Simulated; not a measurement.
A plane-wave DFT run (scalar-relativistic PAW potentials unless the input names others): input and command.

```yaml
crystal:
  lattice:
    - [16.8, 0.0, 0.0]
    - [0.0, 17.6, 0.0]
    - [0.0, 0.0, 3.7546940296]
  atoms:
    - { symbol: Al, position: [0.4942788306, 0.4564374752, 0.0], spin: 0.3 }
    - { symbol: P, position: [0.490303163, 0.5326941858, 0.5], spin: 0.3 }
    - { symbol: P, position: [0.5048878204, 0.2550709151, 0.5], spin: 0.3 }
    - { symbol: Al, position: [0.4060296297, 0.6423172971, 0.5], spin: 0.3 }
    - { symbol: Al, position: [0.4108580938, 0.34628781, 0.5], spin: 0.3 }
    - { symbol: P, position: [0.6385780257, 0.4174372079, 0.0], spin: 0.3 }
    - { symbol: Al, position: [0.5626536669, 0.6498203308, 0.5], spin: 0.3 }
    - { symbol: Al, position: [0.5887810206, 0.3549138374, 0.5], spin: 0.3 }
    - { symbol: P, position: [0.4811562524, 0.7062144786, 0.0], spin: 0.3 }
    - { symbol: P, position: [0.3548257309, 0.4038098917, 0.0], spin: 0.3 }
    - { symbol: Al, position: [0.3118051888, 0.5335338458, 0.0], spin: 0.3 }
    - { symbol: Al, position: [0.6679396882, 0.5506285404, 0.0], spin: 0.3 }
    - { symbol: P, position: [0.2725906788, 0.604266585, 0.5], spin: 0.3 }
    - { symbol: P, position: [0.6994224348, 0.6247892067, 0.5], spin: 0.3 }
basis:
  ecutwfc: 420
kpoints:
  mp_grid: { grid: [1, 1, 9] }
hamiltonian:
  xc: pbe
scf:
  lower_state_search: "off"
  max_iter: 60
output:
  forces: true
  eigenvalues: true
  stress: true
magnetization:
  spin_polarized: true
```

```bash
dft run input.yaml --threads 4 --pin off --max-ram 11264MiB --backend cpu --events-out ev --progress --plain --runs-dir out
```

What is wrong with this input?

The program refuses it, because of no occupation method (scf.occupations: {"method": "gaussian", "width": 0.05} → not typed). With the sound run's settings it is accepted.

Abridged log:
```
Error: YAML parse error: `scf.occupations.method` is required: fixed only where the cell keeps a band gap throughout the run, explicit beside scf.occupations.values (under evaluate: without them), else a smearing such as fermi_dirac (scf.occupations.width is optional; its entry in the input reference gives the default)
```